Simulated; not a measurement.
# RbScS₂: one input, then a changed one

The cell is a measured one (Crystallography Open Database entry 2020008); the temperature and pressure of the measurement aren't taken into account, and nothing was relaxed.

First run: DFT, PBE, PAW with the program's default frozen-core files, scalar-relativistic.

Command: `dft run input.yaml --threads 1 --pin off --max-ram 3072MiB --backend cpu --events-out ev --progress --plain --runs-dir out` The run took 41 s on 1 thread of Arm Neoverse V1, with other jobs on the host, peak memory 0.48 GiB.

```yaml
crystal:
  lattice:
    - [1.9149498498, 1.1055968112, 7.552]
    - [-1.9149498498, 1.1055968112, 7.552]
    - [0.0, -2.2111936225, 7.552]
  atoms:
    - { symbol: Rb, position: [0.0, 0.0, 0.0] }
    - { symbol: Sc, position: [0.5, 0.5, 0.5] }
    - { symbol: S, position: [0.22811, 0.22811, 0.22811] }
    - { symbol: S, position: [0.77189, 0.77189, 0.77189] }
kpoints:
  mp_grid: { grid: [9, 9, 9] }
  band_path:
    path:
      - [0.0, 0.0, 0.0]
      - [0.5, 0.5, 0.5]
      - [0.8190451066, 0.1809548934, 0.5]
      - [0.5, -0.1809548934, 0.1809548934]
      - [0.5, 0.0, 0.0]
      - [0.0, 0.0, 0.0]
      - [0.3404774467, -0.3404774467, 0.0]
      - [0.6595225533, 0.0, 0.3404774467]
      - [0.5, 0.0, 0.5]
    npoints: 14
scf:
  occupations: { method: fermi_dirac, width: 0.01 }
hamiltonian:
  xc: pbe
  pseudopotentials: { kind: paw }
output:
  forces: true
  stress: true
  eigenvalues: true
  efg: { contact_densities: true }
  populations: true
  bader: true
  dos: { projected: true, de: 0.2, e_range: [-14, 8] }
  write_density: true
  write_potential: true
  elf: true
  volumetric_format: npy
```

Result: converged; pressure 1.40 GPa; largest force 0.023 eV/Å; gap on the k mesh 1.76 eV (the mesh can miss the band edges); 6 SCF iterations.

The input is then changed:

```diff
@@ -10,5 +10,5 @@
     - { symbol: S, position: [0.77189, 0.77189, 0.77189] }
 kpoints:
-  mp_grid: { grid: [9, 9, 9] }
+  mp_grid: { grid: [11, 11, 11] }
   band_path:
     path:
@@ -24,8 +24,9 @@
     npoints: 14
 scf:
-  occupations: { method: fermi_dirac, width: 0.01 }
+  occupations: { method: tetrahedron }
 hamiltonian:
   xc: pbe
   pseudopotentials: { kind: paw }
+  hubbard: { sites: [{ species: Sc, l: d, u_eff: 8.0 }], double_counting: amf }
 output:
   forces: true
@@ -34,6 +35,4 @@
   efg: { contact_densities: true }
   populations: true
-  bader: true
-  dos: { projected: true, de: 0.2, e_range: [-14, 8] }
   write_density: true
   write_potential: true
```

Task: What does the second run give?

Result: It converged; pressure 1.56 GPa; gap on the k mesh 2.42 eV (the mesh can miss the band edges); 9 SCF iterations.
